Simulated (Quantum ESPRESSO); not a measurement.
# ErN (Fm-3m) in Quantum ESPRESSO: convergence with k mesh

Aim: find how far k mesh must go before the results for ErN settle, at PBE. This setting moves, with any that are tied to it; all else stays.

Program: Quantum ESPRESSO 7.5. These are calculated values, not measurements. Logs are shortened: lines on timing, memory, paths and dates and some standing lists are left out, and cuts for length are marked.

## (1) The structure

The structure is cubic, space group Fm-3m (No. 225). The conventional cell has a = 4.848 Å, b = 4.848 Å, c = 4.848 Å, α = 90.00°, β = 90.00°, γ = 90.00°. Er (site symmetry m-3m) has 6 N at 2.42 Å as nearest neighbours. Around N (site symmetry m-3m) lie 6 Er at 2.42 Å.

## (2) With k mesh 1 × 1 × 1

The input, pw.in:

```
&CONTROL
  calculation = 'scf'
  prefix = 'pwscf'
  outdir = './tmp'
  pseudo_dir = './pseudo'
  tprnfor = .true.
  tstress = .true.
  disk_io = 'nowf'
/
&SYSTEM
  ibrav = 0
  nat = 2
  ntyp = 2
  ecutwfc = 60
  ecutrho = 480
  nbnd = 24
  occupations = 'smearing'
  smearing = 'fd'
  degauss = 0.00367493
  nspin = 2
  starting_magnetization(1) = 0.1364
  starting_magnetization(2) = 0
/
&ELECTRONS
  conv_thr = 4d-10
  electron_maxstep = 120
  mixing_beta = 0.3
/
ATOMIC_SPECIES
Er   167.2590 Er.paw.z_22.atompaw.wentzcovitch.v1.2.upf
N     14.0070 N.pbe-n-radius_5.UPF
CELL_PARAMETERS angstrom
   0.0000000000    2.4240500000    2.4240500000
   2.4240500000    0.0000000000    2.4240500000
   2.4240500000    2.4240500000    0.0000000000
ATOMIC_POSITIONS crystal
Er     0.0000000000    0.0000000000    0.0000000000
N      0.5000000000    0.5000000000    0.5000000000
K_POINTS automatic
1 1 1 0 0 0
```

Potentials or basis: SSSP 1.3 efficiency PBE.

Command:

```
$ OMP_NUM_THREADS=1 pw.x -in pw.in > pw.out
```

Run time: 59 s. Hardware: 1 thread of Arm Neoverse V1, shared host; peak memory 0.37 GiB.

What came out:

```
Free energy                                           : -12319.9281 eV
Pressure                                              : 61.7 GPa
Band gap on the k mesh                                : 1.02 eV, direct
Net moment                                            : 3.00 μB per cell
Absolute moment                                       : 3.17 μB per cell
Site moments                                          : Er +2.17; N +0.87 μB
Valence electrons inside the program's atomic spheres : Er 18.84; N 5.53
```

## (3) With k mesh 3 × 3 × 3

Edit pw.in of step 2 so:

```diff
@@ -39,2 +39,2 @@
 K_POINTS automatic
-1 1 1 0 0 0
+3 3 3 0 0 0
```

Potentials or basis: SSSP 1.3 efficiency PBE.

Command:

```
$ OMP_NUM_THREADS=1 pw.x -in pw.in > pw.out
```

Wall time 77 s (1 thread of Arm Neoverse V1, shared host); peak memory 0.38 GiB.

Results:

```yaml
Free_energy: -12330.7774 eV
Pressure: 2.1 GPa
Band_gap_on_the_k_mesh: none (metal or under the smearing width)
Net_moment: 2.91 μB per cell
Absolute_moment: 2.92 μB per cell
Site_moments: Er +2.76; N +0.14 μB
Valence_electrons_inside_the_program's_atomic_spheres: Er 18.64; N 5.23
```

## (4) With k mesh 4 × 4 × 4

Edit pw.in of step 3 so:

```diff
@@ -39,2 +39,2 @@
 K_POINTS automatic
-3 3 3 0 0 0
+4 4 4 0 0 0
```

Command:

```
$ OMP_NUM_THREADS=1 pw.x -in pw.in > pw.out
```

Wall time 95 s (1 thread of Arm Neoverse V1, shared host); peak memory 0.38 GiB.

Results:

* Free energy: -12330.8709 eV
* Pressure: 0.4 GPa
* Band gap on the k mesh: none (metal or under the smearing width)
* Net moment: 2.96 μB per cell
* Absolute moment: 2.96 μB per cell
* Site moments: Er +2.81; N +0.11 μB
* Valence electrons inside the program's atomic spheres: Er 18.63; N 5.21

## (5) With k mesh 5 × 5 × 5

Edit pw.in of step 4 so:

```diff
@@ -39,2 +39,2 @@
 K_POINTS automatic
-4 4 4 0 0 0
+5 5 5 0 0 0
```

Command:

```
$ OMP_NUM_THREADS=1 pw.x -in pw.in > pw.out
```

Wall time 64 s (1 thread of Arm Neoverse V1, shared host); peak memory 0.38 GiB.

What came out:

| Quantity | Value |
| --- | --- |
| Free energy | -12330.8896 eV |
| Pressure | 0.2 GPa |
| Band gap on the k mesh | none (metal or under the smearing width) |
| Net moment | 2.96 μB per cell |
| Absolute moment | 2.96 μB per cell |
| Site moments | Er +2.81; N +0.11 μB |
| Valence electrons inside the program's atomic spheres | Er 18.63; N 5.22 |

## (6) With k mesh 7 × 7 × 7

Edit pw.in of step 5 so:

```diff
@@ -39,2 +39,2 @@
 K_POINTS automatic
-5 5 5 0 0 0
+7 7 7 0 0 0
```

Potentials or basis: SSSP 1.3 efficiency PBE.

Command:

```
$ OMP_NUM_THREADS=1 pw.x -in pw.in > pw.out
```

Wall time 85 s (1 thread of Arm Neoverse V1, shared host); peak memory 0.4 GiB.

It converged, with:

* Free energy: -12330.8972 eV
* Pressure: -0.1 GPa
* Band gap on the k mesh: none (metal or under the smearing width)
* Net moment: 2.98 μB per cell
* Absolute moment: 2.99 μB per cell
* Site moments: Er +2.82; N +0.12 μB
* Valence electrons inside the program's atomic spheres: Er 18.63; N 5.21

## (7) With k mesh 8 × 8 × 8

Edit pw.in of step 6 so:

```diff
@@ -39,2 +39,2 @@
 K_POINTS automatic
-7 7 7 0 0 0
+8 8 8 0 0 0
```

Command:

```
$ OMP_NUM_THREADS=1 pw.x -in pw.in > pw.out
```

It took 90 s on 1 thread of Arm Neoverse V1, shared host; peak memory 0.41 GiB.

Results (log left out):

```yaml
Free_energy: -12330.8982 eV
Pressure: 0.0 GPa
Band_gap_on_the_k_mesh: none (metal or under the smearing width)
Net_moment: 2.99 μB per cell
Absolute_moment: 2.99 μB per cell
Site_moments: Er +2.83; N +0.12 μB
Valence_electrons_inside_the_program's_atomic_spheres: Er 18.63; N 5.21
```

## (8) With k mesh 9 × 9 × 9

Edit pw.in of step 7 so:

```diff
@@ -39,2 +39,2 @@
 K_POINTS automatic
-8 8 8 0 0 0
+9 9 9 0 0 0
```

Command:

```
$ OMP_NUM_THREADS=1 pw.x -in pw.in > pw.out
```

It took 1.7 min on 1 thread of Arm Neoverse V1, shared host; peak memory 0.41 GiB.

The run converged. Its results:

| Quantity | Value |
| --- | --- |
| Free energy | -12330.8987 eV |
| Pressure | 0.0 GPa |
| Band gap on the k mesh | none (metal or under the smearing width) |
| Net moment | 2.99 μB per cell |
| Absolute moment | 2.99 μB per cell |
| Site moments | Er +2.83; N +0.12 μB |
| Valence electrons inside the program's atomic spheres | Er 18.63; N 5.21 |

## (9) With k mesh 11 × 11 × 11

Edit pw.in of step 8 so:

```diff
@@ -39,2 +39,2 @@
 K_POINTS automatic
-9 9 9 0 0 0
+11 11 11 0 0 0
```

Potentials or basis: SSSP 1.3 efficiency PBE.

Command:

```
$ OMP_NUM_THREADS=1 pw.x -in pw.in > pw.out
```

Run time: 2.2 min. Hardware: 1 thread of Arm Neoverse V1, shared host; peak memory 0.43 GiB.

Results (log left out):

| Item | Value |
| --- | --- |
| Free energy | -12330.8990 eV |
| Pressure | 0.0 GPa |
| Band gap on the k mesh | none (metal or under the smearing width) |
| Net moment | 2.99 μB per cell |
| Absolute moment | 2.99 μB per cell |
| Site moments | Er +2.83; N +0.12 μB |
| Valence electrons inside the program's atomic spheres | Er 18.63; N 5.21 |

## (10) With k mesh 13 × 13 × 13

Edit pw.in of step 9 so:

```diff
@@ -39,2 +39,2 @@
 K_POINTS automatic
-11 11 11 0 0 0
+13 13 13 0 0 0
```

Potentials or basis: SSSP 1.3 efficiency PBE.

Command:

```
$ OMP_NUM_THREADS=1 pw.x -in pw.in > pw.out
```

pw.out:

```text
This program is part of the open-source Quantum ESPRESSO suite
     for quantum simulation of materials; please cite
         "P. Giannozzi et al., J. Phys.:Condens. Matter 21 395502 (2009);
         "P. Giannozzi et al., J. Phys.:Condens. Matter 29 465901 (2017);
         "P. Giannozzi et al., J. Chem. Phys. 152 154105 (2020);
     in publications or presentations arising from this work. More details at

     file Er.paw.z_22.atompaw.wentzcovitch.v1.2.upf: wavefunction(s)  6S 0P 5D 0D 4F 0F renormalized
     Message from routine setup:
     using ibrav=0 with symmetry is DISCOURAGED, use correct ibrav instead

     G-vector sticks info
     --------------------
     sticks:   dense  smooth     PW     G-vecs:    dense   smooth      PW
     Sum        1393     685    211                34327    12039    2085

     Using Slab Decomposition

     bravais-lattice index     =            0
     lattice parameter (alat)  =       6.4782  a.u.
     unit-cell volume          =     192.2433 (a.u.)^3
     number of atoms/cell      =            2
     number of atomic types    =            2
     number of electrons       =        27.00
     number of Kohn-Sham states=           24
     kinetic-energy cutoff     =      60.0000  Ry
     charge density cutoff     =     480.0000  Ry
     scf convergence threshold =      4.0E-10
     mixing beta               =       0.3000
     number of iterations used =            8  plain     mixing
     Exchange-correlation= PBE
                           (   1   4   3   4   0   0   0)

     celldm(1)=   6.478216  celldm(2)=   0.000000  celldm(3)=   0.000000
     celldm(4)=   0.000000  celldm(5)=   0.000000  celldm(6)=   0.000000

     crystal axes: (cart. coord. in units of alat)
               a(1) = (   0.000000   0.707107   0.707107 )
               a(2) = (   0.707107   0.000000   0.707107 )
               a(3) = (   0.707107   0.707107   0.000000 )

     reciprocal axes: (cart. coord. in units 2 pi/alat)
               b(1) = ( -0.707107  0.707107  0.707107 )
               b(2) = (  0.707107 -0.707107  0.707107 )
               b(3) = (  0.707107  0.707107 -0.707107 )

     PseudoPot. # 1 for Er read from file:
     Er.paw.z_22.atompaw.wentzcovitch.v1.2.upf
     Pseudo is Projector augmented-wave + core cor, Zval = 22.0
     Generated using ATOMPAW code
     Shape of augmentation charge: BESSEL
     Using radial grid of 1114 points,  8 beta functions with:
                l(1) =   0
                l(2) =   0
                l(3) =   1
                l(4) =   1
                l(5) =   2
                l(6) =   2
                l(7) =   3
                l(8) =   3
     Q(r) pseudized with 0 coefficients

     PseudoPot. # 2 for N  read from file:
     N.pbe-n-radius_5.UPF
     Pseudo is Ultrasoft + core correction, Zval =  5.0
     Generated using "atomic" code by A. Dal Corso  v.5.1
     Using radial grid of 1085 points,  4 beta functions with:
                l(1) =   0
                l(2) =   0
                l(3) =   1
                l(4) =   1
     Q(r) pseudized with 0 coefficients

     atomic species   valence    mass     pseudopotential
     Er               22.00   167.25900     Er( 1.00)
     N                 5.00    14.00700     N ( 1.00)

     Starting magnetic structure
     atomic species   magnetization
     Er              0.136
     N               0.000

     48 Sym. Ops., with inversion, found

   Cartesian axes

     site n.     atom                  positions (alat units)
         1        Er     tau(   1) = (   0.0000000   0.0000000   0.0000000  )
         2        N      tau(   2) = (   0.7071068   0.7071068   0.7071068  )

     number of k points=    84  Fermi-Dirac smearing, width (Ry)=  0.0037
                       cart. coord. in units 2pi/alat
        k(    1) = (   0.0000000   0.0000000   0.0000000), wk =   0.0004552
        k(    2) = (   0.0543928   0.0543928  -0.0543928), wk =   0.0036413
        k(    3) = (   0.1087857   0.1087857  -0.1087857), wk =   0.0036413
        k(    4) = (   0.1631785   0.1631785  -0.1631785), wk =   0.0036413
        k(    5) = (   0.2175713   0.2175713  -0.2175713), wk =   0.0036413
        k(    6) = (   0.2719641   0.2719641  -0.2719641), wk =   0.0036413
[... 76 lines left out ...]
        k(   83) = (   0.0000000  -0.4351426   0.6527140), wk =   0.0109240
        k(   84) = (  -0.0543928  -0.3807498   0.7071068), wk =   0.0109240

     Dense  grid:    34327 G-vectors     FFT dimensions: (  45,  45,  45)

     Smooth grid:    12039 G-vectors     FFT dimensions: (  32,  32,  32)

     Generating pointlists ...
     new r_m :   0.2917 (alat units)  1.8896 (a.u.) for type    1
     new r_m :   0.2917 (alat units)  1.8896 (a.u.) for type    2

     Initial potential from superposition of free atoms

     starting charge      26.9958, renormalised to      27.0000
     Starting wfcs are   36 randomized atomic wfcs

     Self-consistent Calculation

     iteration #  1     ecut=    60.00 Ry     beta= 0.30
     Davidson diagonalization with overlap
     ethr =  1.00E-02,  avg # of iterations =  7.1

     total energy              =    -906.10801180 Ry
     estimated scf accuracy    <       0.68875899 Ry

     total magnetization       =     3.00 Bohr mag/cell
     absolute magnetization    =     3.01 Bohr mag/cell

     iteration #  2     ecut=    60.00 Ry     beta= 0.30
     Davidson diagonalization with overlap
     ethr =  2.55E-03,  avg # of iterations =  1.8

     total energy              =    -905.66576398 Ry
     estimated scf accuracy    <       3.44455420 Ry

     total magnetization       =     1.00 Bohr mag/cell
     absolute magnetization    =     1.00 Bohr mag/cell

     iteration #  3     ecut=    60.00 Ry     beta= 0.30
     Davidson diagonalization with overlap
     ethr =  2.55E-03,  avg # of iterations =  1.6

     total energy              =    -906.27102202 Ry
     estimated scf accuracy    <       0.51340989 Ry

     total magnetization       =     3.26 Bohr mag/cell
     absolute magnetization    =     3.29 Bohr mag/cell
[... 125 lines left out ...]
     total energy              =    -906.30437242 Ry
     estimated scf accuracy    <       0.00000002 Ry

     total magnetization       =     2.99 Bohr mag/cell
     absolute magnetization    =     2.99 Bohr mag/cell

     iteration # 17     ecut=    60.00 Ry     beta= 0.30
     Davidson diagonalization with overlap
     ethr =  2.92E-11,  avg # of iterations =  1.9

     total energy              =    -906.30437243 Ry
     estimated scf accuracy    <          5.2E-10 Ry

     total magnetization       =     2.99 Bohr mag/cell
     absolute magnetization    =     2.99 Bohr mag/cell

     iteration # 18     ecut=    60.00 Ry     beta= 0.30
     Davidson diagonalization with overlap
     ethr =  1.94E-12,  avg # of iterations =  1.9

     Magnetic moment per site  (integrated on atomic sphere of radius R)
     atom   1 (R=0.292)  charge= 18.6279  magn=  2.8259
     atom   2 (R=0.292)  charge=  5.2141  magn=  0.1168

     End of self-consistent calculation

     Number of k-points >= 100: set verbosity='high' to print the bands.

     the Fermi energy is    15.8859 ev

!    total energy              =    -906.30437243 Ry
     estimated scf accuracy    <          8.6E-11 Ry
     smearing contrib. (-TS)   =      -0.00505182 Ry
     internal energy E=F+TS    =    -906.29932061 Ry

     The total energy is F=E-TS. E is the sum of the following terms:
     one-electron contribution =    -211.24638370 Ry
     hartree contribution      =     112.79276490 Ry
     xc contribution           =     -38.55923640 Ry
     ewald contribution        =    -280.89430932 Ry
     one-center paw contrib.   =    -488.39215609 Ry

     total magnetization       =     2.99 Bohr mag/cell
     absolute magnetization    =     2.99 Bohr mag/cell

     convergence has been achieved in  18 iterations

     Forces acting on atoms (cartesian axes, Ry/au):

     atom    1 type  1   force =     0.00000000   -0.00000000    0.00000000
     atom    2 type  2   force =    -0.00000000    0.00000000    0.00000000

     Total force =     0.000000     Total SCF correction =     0.000000

     Computing stress (Cartesian axis) and pressure

          total   stress  (Ry/bohr**3)                   (kbar)     P=       -0.56
  -0.00000382  -0.00000000  -0.00000000           -0.56       -0.00       -0.00
  -0.00000000  -0.00000382  -0.00000000           -0.00       -0.56       -0.00
  -0.00000000  -0.00000000  -0.00000382           -0.00       -0.00       -0.56

=------------------------------------------------------------------------------=
   JOB DONE.
=------------------------------------------------------------------------------=
```

Wall time 3.1 min (1 thread of Arm Neoverse V1, shared host); peak memory 0.47 GiB.

What came out:

| Property | Result |
| --- | --- |
| Free energy | -12330.8992 eV |
| Pressure | -0.1 GPa |
| Band gap on the k mesh | none (metal or under the smearing width) |
| Net moment | 2.99 μB per cell |
| Absolute moment | 2.99 μB per cell |
| Site moments | Er +2.83; N +0.12 μB |
| Valence electrons inside the program's atomic spheres | Er 18.63; N 5.21 |

## (11) Result

```tsv
k mesh	energy less the tightest run, at zero smearing (meV/atom)	pressure (GPa)	absolute moment (μB)	gap on the mesh (eV)	SCF cycles	CPU time (s)	peak memory (GiB)
1 × 1 × 1	5468.38	61.72	3.17	1.017	16	59	0.37
3 × 3 × 3	61.94	2.08	2.92	0.000	23	77	0.38
4 × 4 × 4	14.25	0.37	2.96	0.000	24	95	0.38
5 × 5 × 5	4.89	0.22	2.96	0.000	18	64	0.38
7 × 7 × 7	0.99	-0.07	2.99	0.000	17	85	0.4
8 × 8 × 8	0.47	0.01	2.99	0.000	17	90	0.41
9 × 9 × 9	0.24	0.02	2.99	0.000	17	100	0.41
11 × 11 × 11	0.07	-0.02	2.99	0.000	17	130	0.43
13 × 13 × 13	0.00	-0.06	2.99	0.000	18	180	0.47
```

Against the tightest run, the energy stays within 1 meV/atom from 7 × 7 × 7 on; the pressure stays within 0.1 GPa from 7 × 7 × 7 on; the absolute moment stays within 0.02 μB from 7 × 7 × 7 on; the gap on the mesh stays within 0.01 eV from 3 × 3 × 3 on. Meshes of other sizes hit other points, so gaps and Fermi surfaces needn't settle smoothly. The tightest run that finished is the yardstick and may itself not be fully converged.

Caveats: the magnetic or orbital state may not be the lowest; spin-orbit coupling is left out, which moves the levels of the heavy elements; without U or exact exchange the f levels are misplaced, which can close gaps and shift moments and volumes.
